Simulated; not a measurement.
# ZrCu: properties at the relaxed cell

One table from this session's results is given with a row withheld; the runs are named, their logs left out.

Program: an electronic-structure code. Level of theory: DFT PBE, scalar-relativistic, plane waves, PAW. These are calculated values, not measurements.

## Starting point

Symmetry: Pm-3m, No. 221, cubic system. The conventional cell has a = 3.271 Å, b = 3.271 Å, c = 3.271 Å, α = 90.00°, β = 90.00°, γ = 90.00°. Around Zr (site symmetry m-3m) lie 8 Cu at 2.83 Å. Cu (site symmetry m-3m) has 8 Zr at 2.83 Å as nearest neighbours.

Coordinates:

```cif
data_structure
_symmetry_space_group_name_H-M 'P 1'
_symmetry_Int_Tables_number 1
_cell_length_a 3.2709
_cell_length_b 3.2709
_cell_length_c 3.2709
_cell_angle_alpha 90.000
_cell_angle_beta 90.000
_cell_angle_gamma 90.000
_cell_volume 34.99
loop_
_atom_site_label
_atom_site_type_symbol
_atom_site_fract_x
_atom_site_fract_y
_atom_site_fract_z
_atom_site_occupancy
Zr1 Zr 0.50000 0.50000 0.50000 1
Cu1 Cu 0.00000 0.00000 0.00000 1
```

It goes back to an entry of the Materials Project, which need not be the stable form.

It is the result of an earlier relaxation at this level (volume 17.50 Å³/atom; gap on the mesh: none (metal)).

Set-up of the first run:

Input file input.yaml:

```yaml
crystal:
  lattice:
    - [3.2709044991, 0.0, 0.0]
    - [0.0, 3.2709044991, 0.0]
    - [0.0, 0.0, 3.2709044991]
  atoms:
    - { symbol: Zr, position: [0.5, 0.5, 0.5] }
    - { symbol: Cu, position: [0.0, 0.0, 0.0] }
basis:
  ecutwfc: 420
kpoints:
  mp_grid: { grid: [14, 14, 14] }
hamiltonian:
  xc: pbesol
scf:
  occupations: { method: gaussian, width: 0.1 }
output:
  forces: true
  stress: true
  eigenvalues: true
relax:
  adjacent_minimum: "off"
  f_tol: 0.005
  max_steps: 50
  cell: { stress_tol: 0.05 }
```

Run with:

```sh
$ dft run input.yaml --threads 1 --pin off --max-ram 2560MiB --backend cpu --events-out ev --progress --plain --runs-dir out
```

Steps of the session up to this table: The cell under PBEsol; Relaxing with LDA; The cell under PBE+D3(BJ).

One table of the session follows, with a row left open; its other results are not shown here.

It belongs to the step «One structure, several functionals». 

```
functional  a (Å)  b (Å)  c (Å)  volume (Å³/atom)
       PBE  3.271  3.271  3.271             17.50
    PBEsol  3.225  3.225  3.225             16.77
       LDA      ?      ?      ?                 ?
PBE+D3(BJ)  3.224  3.224  3.224             16.75
```

**Question.** Estimate the row for LDA.

As computed: a (Å): 3.193; b (Å): 3.193; c (Å): 3.193; volume (Å³/atom): 16.28. In the column «a (Å)» it is the lowest.

Wall time of the runs with 2 atoms in the input, where recorded: PBE+D3(BJ) cell relaxation, 51 s; PBE cell relaxation, 51 s; PBEsol cell relaxation, 52 s; LDA cell relaxation, 58 s; PBE single point with spin-orbit coupling, 1.9 min. They ran on one thread of Intel Xeon at 2.5 GHz (Skylake/Cascade Lake). This isn't a like-for-like benchmark. The hosts were shared with other jobs. The program was a development build.
